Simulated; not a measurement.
Runs of the program on CsTiS2. Symmetry: R3m, No. 160, trigonal system. The conventional cell has a = 3.730 Å, b = 3.730 Å, c = 23.894 Å, α = 90.00°, β = 90.00°, γ = 120.00°. Around Cs (site symmetry 3m) lie 6 S at 3.36 to 3.45 Å and 6 Cs at 3.73 Å. Around Ti (site symmetry 3m) lie 6 S at 2.54 Å. S (site symmetry 3m) is surrounded by 3 Ti at 2.54 Å. S (site symmetry 3m) is surrounded by 3 Ti at 2.54 Å. The cell comes from a database or a generator and needn't be the stable form of this composition.

```tsv
task	level	potentials or basis	spin	k mesh	cutoff (eV)	smearing	gap on the mesh (eV)	pressure (GPa)	largest force (eV/Å)
single point	PBE	all-electron LAPW, scalar-relativistic	off	8 × 8 × 8	210	gaussian 0.02 eV	none	-1.0	0.06
band structure	LDA	all-electron LAPW, relativistic spinors	SOC, no magnetisation	6 × 6 × 6	212	gaussian 0.01 eV	-	-6.0	0.22
single point	PBE	all-electron LAPW, scalar-relativistic	off	8 × 8 × 8	210	gaussian 0.05 eV	none	-1.0	(b)
single point	PBEsol	all-electron LAPW, scalar-relativistic	off	8 × 8 × 8	210	gaussian 0.1 eV	none	(a)	0.05
```

Alike in all rows: cell as given; basis error allowed 0.002 eV/atom.

Estimate the missing entries.

(a) -4.0; (b) 0.07.

Caveats: the k mesh is thin for a metal, which can move the energy by tens of meV per atom (some runs).

A k mesh can miss the band edges, and rows without SOC leave out spin-orbit coupling on Cs.

A gap of «none» marks a metal or a gap under the smearing width.

Wall time of the runs with 4 atoms in the input: PBEsol single point, 50 s; PBE single point (2 runs), 50 to 54 s each; LDA band structure with spin-orbit coupling, 2.3 min. They ran on 2 threads of Arm Neoverse V2. Launch command: `dft run input.yaml --threads 2 --pin off --max-ram 6144MiB --backend cpu --events-out ev --progress --plain --runs-dir out`. Each time covers all that its run computed. The hosts were shared, so the times are rough. The program was a development build.
